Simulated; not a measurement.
## MoW under changes of volume

One of the cells (15.831 Å³/atom); the others are scaled copies at fixed shape and fractional positions:

```
W Mo
1.0
     1.57928   -2.23430    0.00000
     1.57928    2.23430    0.00000
     0.00000    0.00000    4.48659
W Mo
1 1
Direct
  0.50000 0.50000 0.50000
  0.00000 0.00000 0.00000
```

The cell comes from a database or a generator and needn't be the stable form of this composition.

| Quantity | Value |
| --- | --- |
| Program | unnamed code |
| Functional | PBE0 |
| Potentials or basis | built-in PAW |
| Cutoff | 420 eV (not typed: the program's choice for these potentials) |
| k mesh | 6 × 6 × 4 |
| Occupations | fermi-dirac, width 0.05 eV |
| Spin | no spin polarisation |

```tsv
volume (Å³/atom)	energy over the lowest point (meV/atom)	pressure (GPa)
14.881	33.47	16.1
15.198	9.47	8.3
15.515	0.00	1.4
15.831	3.60	-4.9
16.148	18.95	-10.5
16.465	44.87	-15.6
16.781	?	?
```

**Question.** What does the run at 16.781 Å³/atom give?

**Answer.** Energy over the lowest point 80.35 meV/atom; pressure -20.1 GPa.

Worked out: A Birch-Murnaghan fit of order 3 (a polynomial in V^(-2/3)) to the other rows has its minimum at 15.58 Å³/atom with B0 = V·E''(V) = 317 GPa and B' = 4.2 at fixed shape and positions, which overstates the stiffness. It gives 80.19 meV/atom at 16.781 Å³/atom, against the run's 80.35, and -dE/dV = -20.1 GPa, against -20.1.

Energies are extrapolated to zero smearing.

Caveats: all runs use coarse meshes; the PAW data sets come from PBE, with cores solved anew for the run's functional, which leaves a small shift of forces and pressure; the thresholds are loose for stress.

Run times: 7 timed runs behind this (PBE0 single point; inputs of 2 atoms) took 38 to 70 s of wall time each (median 43 s), on 2 threads of Intel Xeon at 2.7 GHz. Launch command: `dft run input.yaml --threads 2 --pin off --max-ram 5632MiB --backend cpu --events-out ev --progress --plain --runs-dir out`. The hosts were shared, so the times are rough. The program was a development build.
